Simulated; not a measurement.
## CsGeBr₃: strain energy, fitted

CsGeBr₃, Pm-3m, a = 5.608 Å. The structure is a Materials Project entry; whether it is the stable form wasn't checked. The program: PBE, PAW, 420 eV, Γ-centred 6×6×6 mesh on 5 atoms, Gaussian smearing 0.02 eV; no spin polarisation. Series: biaxial strain in the a-b plane, c and atoms relaxed; x is the strain in per cent. y is the free energy over the unstrained cell, V0 = 35.266 Å³/atom.

```
x (%) y (meV/atom)
 -3.0         12.07
 -2.0             ?
 -1.0          1.29
  0.0          0.00
  1.0          1.05
  2.0          4.19
  3.0          9.19
```

Question: Fit y = c2 x² + c3 x³ to the other rows, turn c2 into a modulus, and predict the missing energy.

Answer: Least squares on the rows shown. y = 1.179 x² − 0.05394 x³. In eV per unit strain² c2 is 11.79; M is the biaxial modulus (E = M V0 ε²): 11.79 × 160.2 / (35.266) = 54 GPa. The unstrained cell keeps some stress along the strain, worth a slope of -0.10 meV/atom per %, which the form leaves out. At x = -2.0 the fit asked for gives 5.15 meV/atom. The run gave 5.22 meV/atom, so the fit is 0.07 meV/atom too low, within twice the rms miss on the fitted rows (0.06 meV/atom).

Symmetry holds off the tilts and polar distortions that many cubic perovskites undergo.

Timing: 14 of the runs behind this (inputs of 5 atoms) took 6.7 to 59 s of wall time each (median 31 s), on one thread of Arm Neoverse V2. Among them: PBE single point, 6.7 s; PBE cell relaxation (6 runs), 50 to 59 s each. The times give a sense of scale, and aren't a controlled comparison. The hosts were shared, and the program was a development build.
